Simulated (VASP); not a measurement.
**CoH: equation of state with PBE**

The system is CoH.

```xyz
2
Lattice="0.0000 1.8430 1.8430 1.8430 0.0000 1.8430 1.8430 1.8430 0.0000" Properties=species:S:1:pos:R:3 pbc="T T T"
Co    0.0000    0.0000    0.0000
H     1.8430    1.8430    1.8430
```

The cell comes from a database or a generator and needn't be the stable form of this composition.

```json
{
  "Program": "VASP 6.6.1",
  "Task": "equation of state",
  "Functional": "PBE",
  "Potentials or basis": "VASP PAW PBE potentials, release 64 (Co, H)",
  "Cutoff": "520 eV",
  "k mesh": "12 × 12 × 12",
  "Occupations": "fermi-dirac, width 0.05 eV",
  "Spin": "collinear spin, ferromagnetic start",
  "Starting moments": "[2.0, 0.0] μB",
  "Further INCAR settings": "ALGO = Normal; EDIFF = 1e-07; NBANDS = 16"
}
```

```json
{"Equilibrium volume": "6.33 Å³/atom", "Bulk modulus": "213 GPa", "Pressure derivative of the bulk modulus": "4.5"}
```

Energy against volume, from the lowest point:
```csv
volume (Å³/atom),energy (meV/atom)
5.884,23.81
6.009,11.75
6.134,4.05
6.260,0.27
6.385,0.00
6.510,2.89
6.635,8.58
```

All runs of the series together: 2.2 min on 1 thread of AMD EPYC 9R45 (Zen 5), on a shared host.
